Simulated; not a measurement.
A calculation with the unnamed code. Plane-wave DFT: natural occupations of the f shells on orthogonalised atomic orbitals at the end of the run, rising, by spin; atoms or cell relaxed as the task says.

```
cell
1.0
    -2.7663   -4.7913   -3.6842
    -2.7663    4.7913   -3.6842
     5.5325    0.0000   -3.6842
Gd Rh Si
3 9 6
Direct
  0.3333 0.3333 0.3333
  0.0000 0.0000 0.0000
  0.6667 0.6667 0.6667
  0.3333 0.3333 0.8333
  0.0000 0.0000 0.5000
  0.6667 0.6667 0.1667
  0.3333 0.8333 0.3333
  0.0000 0.5000 0.0000
  0.6667 0.1667 0.6667
  0.1667 0.6667 0.6667
  0.8333 0.3333 0.3333
  0.5000 0.0000 0.0000
  0.3333 0.6667 0.0000
  0.0000 0.3333 0.6667
  0.6667 0.0000 0.3333
  0.3333 0.0000 0.6667
  0.0000 0.6667 0.3333
  0.6667 0.3333 0.0000
```

Starting moments (μB): Gd number 1 7.67, Gd number 2 7.67, Gd number 3 7.67; others 0.

cell charge: 0 e
spin: collinear
scf start: atoms
lower state search: off
functional: PBE
wave cutoff: 420 eV
k mesh: 3, 3, 3
k shift: 0, 0, 0 mesh steps
gaussian smearing: 0.05 eV
task: single point

Results:

```csv
shell atom,shell element,shell spin,shell occupation 1 (e),shell occupation 2 (e),shell occupation 3 (e),shell occupation 4 (e),shell occupation 5 (e),shell occupation 6 (e),shell occupation 7 (e)
1,Gd,up,1,1,1,1,1,1,1
1,Gd,down,0.01,0.01,0.01,0.02,0.03,0.03,0.03
2,Gd,up,1,1,1,1,1,1,1
2,Gd,down,0.01,0.01,0.01,0.02,0.03,0.03,0.03
3,Gd,up,1,1,1,1,1,1,1
3,Gd,down,0.01,0.01,0.01,0.02,0.03,0.03,0.03
```

Caveats: Gd without a U keeps its half-filled shell, but its 4f levels lie too near the Fermi level; occupations loosely converged; open f or d shells may hold a state above the lowest.

Wall-clock times: PBE single point (18 atoms), 6.7 s; PBE cell relaxation (6 atoms), 9.4 s. They ran on 8 threads of Intel Xeon 6975P-C (Granite Rapids). Launch command: `dft run input.yaml --threads 8 --pin off --max-ram 14336MiB --backend cpu --events-out ev --progress --plain --runs-dir out`. Each time covers all that its run computed. The hosts were shared, so the times are rough. The program was a development build.
